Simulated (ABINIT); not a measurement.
Input of an ABINIT 10.8.3 (patched build) run:

The input run.abi:

```
# Datasets: one volume each
ndtset 7
getwfk -1
scalecart1 3*0.9795861087
scalecart2 3*0.9864848297
scalecart3 3*0.9932883884
scalecart4 3*1.0000000000
scalecart5 3*1.0066227096
scalecart6 3*1.0131594038
scalecart7 3*1.0196128224

# Pseudopotentials
pp_dirpath "./"
pseudos "Te.GGA_PBE-JTH.xml, Sn.GGA_PBE-JTH.xml"

# Structure
acell 3*1.0
rprim
     0.0000000000     5.9542435598     5.9542435598
     5.9542435598     0.0000000000     5.9542435598
     5.9542435598     5.9542435598     0.0000000000
ntypat 2
znucl 52 50
natom 2
typat 1 2
xred
     0.5000000000     0.5000000000     0.5000000000
     0.0000000000     0.0000000000     0.0000000000

# Plane-wave basis
ecut 15.0
pawecutdg 30.0

# k points
kptopt 1
ngkpt 7 7 7
nshiftk 1
shiftk 0.0 0.0 0.0

# Exchange and correlation
ixc 15

# Bands and occupations
nband 14
occopt 3
tsmear 0.05 eV

# SCF cycle
nstep 100
tolvrs 1.0e-9

# Output
iomode 3
prtwf 1
prtden 0
prteig 0
prtebands 0
enunit 2
```

Potentials or basis: JTH PAW PBE v2.0.

Run with:

```sh
$ abinit run.abi > log 2>&1
```

(1) What does it give for the equilibrium volume?

(2) What does it give for the bulk modulus?

## Answers

(1) 33.95 Å³/atom (rough: see the caveat).

(2) 37 GPa (rough).

Caveat: the cutoff is too short for stress, so the log's stress isn't used; pressures at fixed basis lie under the slope of the energies; the minimum lies near or beyond the end of the volumes run; the PAW data sets were made with another functional, which shifts forces and pressure a little.

Run time: the RPBE equation of state behind this (2 atoms in its input) needed 74 s of wall time on one thread of Arm Neoverse V1. The host was shared with other jobs, which can slow a run.
